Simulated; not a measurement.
**Y2In under strain**

These are results of DFT PBEsol, scalar-relativistic, plane waves, PAW, not measurements. Settings: 420 eV cutoff, 12×12×6 k-mesh, Gaussian smearing of 0.10 eV, no spin polarisation.

Reference structure (relaxed):

```
Y In
1.0
     5.32732    0.00000    0.00000
    -2.66366    4.61360    0.00000
     0.00000    0.00000    6.65270
Y In
4 2
Direct
  0.33333 0.66667 0.75000
  0.66667 0.33333 0.25000
  0.00000 0.00000 0.00000
  0.00000 0.00000 0.50000
  0.33333 0.66667 0.25000
  0.66667 0.33333 0.75000
```

Deformation: shear that moves c along a by the strain times its height over the a-b plane, the cell held and the atoms relaxed, all within the symmetry that the strain leaves. Energies are extrapolated to zero smearing.

| strain (%) | ΔE (meV/atom) | a (Å) | b (Å) | c (Å) |
| --- | --- | --- | --- | --- |
| +0.0 | 0.0 | 5.327 | 5.327 | 6.653 |
| +1.5 | 0.7 | 5.327 | 5.327 | 6.653 |
| +3.0 | 2.8 | 5.327 | 5.327 | 6.656 |
| +4.5 | 6.3 | 5.327 | 5.327 | 6.659 |
| +6.0 | 11.1 | 5.327 | 5.327 | 6.665 |
| +9.0 | 24.7 | 5.327 | 5.327 | 6.680 |

Q: What stiffness (1/V) d²E/dε² at zero strain does a cubic fit over all points give?

A: A cubic fit gives (1/V) d²E/dε² = 37 GPa at zero strain (the shear constant for this plane and direction).

Wall times with 6 atoms in the input, where recorded: PBEsol single point, 23 s on one thread of Intel Xeon Platinum 8488C (Sapphire Rapids); PBEsol relaxation (5 runs), 36 to 59 s each on one thread of AMD EPYC 9R45 (Zen 5). The times give a sense of scale, and aren't a controlled comparison. The hosts were shared with other jobs. The program was a development build.
